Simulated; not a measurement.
Input, command and steps of a relaxation.

```yaml
crystal:
  lattice:
    - [4.8086286118, 0.0, 0.0]
    - [-2.4043143059, 4.1643945352, 0.0]
    - [0.0, 0.0, 8.7096123408]
  atoms:
    - { symbol: Al, position: [0.0, 0.0, 0.75] }
    - { symbol: Al, position: [0.0, 0.0, 0.25] }
    - { symbol: Al, position: [0.3333333333, 0.6666666667, 0.75] }
    - { symbol: Al, position: [0.6666666667, 0.3333333333, 0.25] }
    - { symbol: Al, position: [0.3370629074, 0.3370629074, 0.0] }
    - { symbol: Al, position: [0.0, 0.3370629074, 0.5] }
    - { symbol: Al, position: [0.3370629074, 0.0, 0.5] }
    - { symbol: Al, position: [0.6629370926, 0.0, 0.0] }
    - { symbol: Al, position: [0.0, 0.6629370926, 0.0] }
    - { symbol: Al, position: [0.6629370926, 0.6629370926, 0.5] }
    - { symbol: W, position: [0.3333333333, 0.6666666667, 0.25] }
    - { symbol: W, position: [0.6666666667, 0.3333333333, 0.75] }
basis:
  ecutwfc: 420
kpoints:
  mp_grid: { grid: [9, 9, 4] }
hamiltonian:
  xc: pbe
scf:
  occupations: { method: gaussian, width: 0.1 }
output:
  forces: true
  stress: true
  eigenvalues: true
relax:
  adjacent_minimum: "off"
  f_tol: 0.01
  max_steps: 30
  cell: { stress_tol: 0.1, fix: [volume] }
```

```bash
dft run input.yaml --threads 2 --pin off --max-ram 5120MiB --backend cpu --events-out ev --progress --plain --runs-dir out
```

These are results of DFT PBE, scalar-relativistic, plane waves, PAW, not measurements.

The volume is held at 0.94 times that of the relaxed cell.

Of 4 frames 3 are shown, positions in Å and forces in eV/Å; the SCF threshold varies from step to step. Steps run on the plane waves of an earlier cell, with a Pulay correction in the pressure. The basis is chosen afresh for the last frame, the zero of the energies, and at times for earlier ones too; energy and pressure step there, also at an unchanged geometry.

```xyz
12
Lattice="4.8086 0.0000 0.0000 -2.4043 4.1644 0.0000 0.0000 0.0000 8.7096" Properties=species:S:1:pos:R:3:forces:R:3 pbc="T T T" step=1 free_energy_over_end_meV_per_atom=0.07 pressure_GPa=8.96
Al    0.0000    0.0000    6.5322    0.0000    0.0000    0.0000
Al    0.0000    0.0000    2.1774    0.0000    0.0000    0.0000
Al    0.0000    2.7763    6.5322    0.0000    0.0000    0.0000
Al    2.4043    1.3881    2.1774    0.0000    0.0000    0.0000
Al    0.8104    1.4037    0.0000   -0.0239   -0.0413    0.0000
Al   -0.8104    1.4037    4.3548    0.0239   -0.0413    0.0000
Al    1.6208    0.0000    4.3548   -0.0477    0.0000    0.0000
Al    3.1878    0.0000    0.0000    0.0477    0.0000    0.0000
Al   -1.5939    2.7607    0.0000   -0.0239    0.0413    0.0000
Al    1.5939    2.7607    4.3548    0.0239    0.0413    0.0000
W     0.0000    2.7763    2.1774    0.0000    0.0000    0.0000
W     2.4043    1.3881    6.5322    0.0000    0.0000    0.0000
12
Lattice="4.8051 0.0000 0.0000 -2.4025 4.1613 0.0000 0.0000 0.0000 8.7224" Properties=species:S:1:pos:R:3:forces:R:3 pbc="T T T" step=2 free_energy_over_end_meV_per_atom=0.00 pressure_GPa=8.90
Al    0.0000    0.0000    6.5418    0.0000    0.0000    0.0000
Al    0.0000    0.0000    2.1806    0.0000    0.0000    0.0000
Al    0.0000    2.7742    6.5418    0.0000    0.0000    0.0000
Al    2.4025    1.3871    2.1806    0.0000    0.0000    0.0000
Al    0.8074    1.3984    0.0000    0.0011    0.0019    0.0000
Al   -0.8074    1.3984    4.3612   -0.0011    0.0019    0.0000
Al    1.6148    0.0000    4.3612    0.0022    0.0000    0.0000
Al    3.1903    0.0000    0.0000   -0.0022    0.0000    0.0000
Al   -1.5952    2.7629    0.0000    0.0011   -0.0019    0.0000
Al    1.5952    2.7629    4.3612   -0.0011   -0.0019    0.0000
W     0.0000    2.7742    2.1806    0.0000    0.0000    0.0000
W     2.4025    1.3871    6.5418    0.0000    0.0000    0.0000
12
Lattice="4.8061 0.0000 0.0000 -2.4031 4.1622 0.0000 0.0000 0.0000 8.7186" Properties=species:S:1:pos:R:3:forces:R:3 pbc="T T T" step=4 free_energy_over_end_meV_per_atom=0.00 pressure_GPa=8.91
Al    0.0000    0.0000    6.5390    0.0000    0.0000    0.0000
Al    0.0000    0.0000    2.1797    0.0000    0.0000    0.0000
Al    0.0000    2.7748    6.5390    0.0000    0.0000    0.0000
Al    2.4031    1.3874    2.1797    0.0000    0.0000    0.0000
Al    0.8077    1.3989    0.0000    0.0002    0.0004    0.0000
Al   -0.8077    1.3989    4.3593   -0.0002    0.0004    0.0000
Al    1.6153    0.0000    4.3593    0.0005    0.0000    0.0000
Al    3.1908    0.0000    0.0000   -0.0005    0.0000    0.0000
Al   -1.5954    2.7634    0.0000    0.0002   -0.0004    0.0000
Al    1.5954    2.7634    4.3593   -0.0002   -0.0004    0.0000
W     0.0000    2.7748    2.1797    0.0000    0.0000    0.0000
W     2.4031    1.3874    6.5390    0.0000    0.0000    0.0000
```

The run took 41 s on 2 threads of Intel(R) Xeon(R) 6975P-C (Granite Rapids) (shared host), peak memory 0.58 GiB.

Spin–orbit coupling is left out, which can shift energies with elements as heavy as these.